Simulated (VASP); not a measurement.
Set up this calculation in VASP 6.6.1, as an ASE script.

```yaml
Task: equation of state
Functional: PBE
Potentials_or_basis: VASP PAW PBE potentials, release 54 (Ge, Sc_sv)
Cutoff: 500 eV
k_mesh: 7 × 7 × 7
Occupations: gaussian, width 0.05 eV
Spin: no spin polarisation
Further_INCAR_settings: ALGO = Normal; EDIFF = 1.00e-07
```

The structure of ScGe lies in ScGe.cif:

```cif
data_ScGe
_cell_length_a 4.00969084
_cell_length_b 10.10167302
_cell_length_c 3.77495441
_cell_angle_alpha 90.00000000
_cell_angle_beta 90.00000000
_cell_angle_gamma 90.00000000
_space_group_name_H-M_alt 'Cmcm'
_space_group_name_Hall '-C 2c 2'
_space_group_IT_number 63
loop_
_space_group_symop_operation_xyz
'x,y,z'
'-x,-y,-z'
'-x,-y,z+1/2'
'x,y,-z+1/2'
'x,-y,-z'
'-x,y,z'
'-x,y,-z+1/2'
'x,-y,z+1/2'
'x+1/2,y+1/2,z'
'-x+1/2,-y+1/2,-z'
'-x+1/2,-y+1/2,z+1/2'
'x+1/2,y+1/2,-z+1/2'
'x+1/2,-y+1/2,-z'
'-x+1/2,y+1/2,z'
'-x+1/2,y+1/2,-z+1/2'
'x+1/2,-y+1/2,z+1/2'
loop_
_atom_site_label
_atom_site_type_symbol
_atom_site_symmetry_multiplicity
_atom_site_Wyckoff_symbol
_atom_site_fract_x
_atom_site_fract_y
_atom_site_fract_z
_atom_site_occupancy
Ge1 Ge 4 c 0.5000000000 0.0895071700 0.2500000000 1
Sc1 Sc 4 c 0.5000000000 0.3630092700 0.2500000000 1
```

The cell comes from a database or a generator and needn't be the stable form of this composition.

These files were run (other wordings do the same):

run.py

```python
from ase.calculators.vasp import Vasp
from ase.eos import EquationOfState
from ase.io import Trajectory
from ase.io import read
from ase.units import GPa

atoms = read('ScGe.cif', primitive_cell=True, subtrans_included=False)
calc = Vasp(
    directory='calc',
    xc='pbe',
    pp='PBE',
    setups='minimal',
    pp_version='54',
    prec='Accurate',
    encut=500,
    ediff=1e-07,
    ismear=0,
    sigma=0.05,
    lreal=False,
    lasph=True,
    nelm=80,
    algo='Normal',
    isif=2,
    lwave=False,
    lcharg=False,
    kpts=[7, 7, 7],
    gamma=True,
)
atoms.calc = calc
cell = atoms.cell.copy()
volumes, energies = [], []
traj = Trajectory('eos.traj', 'w')
for x in [0.94, 0.96, 0.98, 1.0, 1.02, 1.04, 1.06]:
    atoms.set_cell(cell * x ** (1 / 3), scale_atoms=True)
    volumes.append(atoms.get_volume())
    energies.append(atoms.get_potential_energy())
    traj.write(atoms)
    print(f'{x:5.2f} {volumes[-1]:12.5f} {energies[-1]:14.6f}')

v0, e0, B = EquationOfState(volumes, energies, eos='vinet').fit()
print(f'V0 = {v0:.4f} A^3, E0 = {e0:.6f} eV, B = {B / GPa:.2f} GPa')
```

Potentials or basis: VASP PAW PBE potentials, release 54 (Ge, Sc_sv).

The run is started by

```console
$ python run.py
```

It gave:

The equilibrium volume is 19.42 Å³/atom and the bulk modulus at fixed shape and positions is 90 GPa. The pressure derivative of the bulk modulus is 4.3.

Caveat: the cell was scaled at fixed shape and fractional positions, which overstates the stiffness of a crystal with free parameters, most of all of layers and chains.

It took 6.9 min on 1 thread of Intel(R) Xeon(R) Platinum 8488C (Sapphire Rapids), with other jobs on the host, peak memory 0.25 GiB.
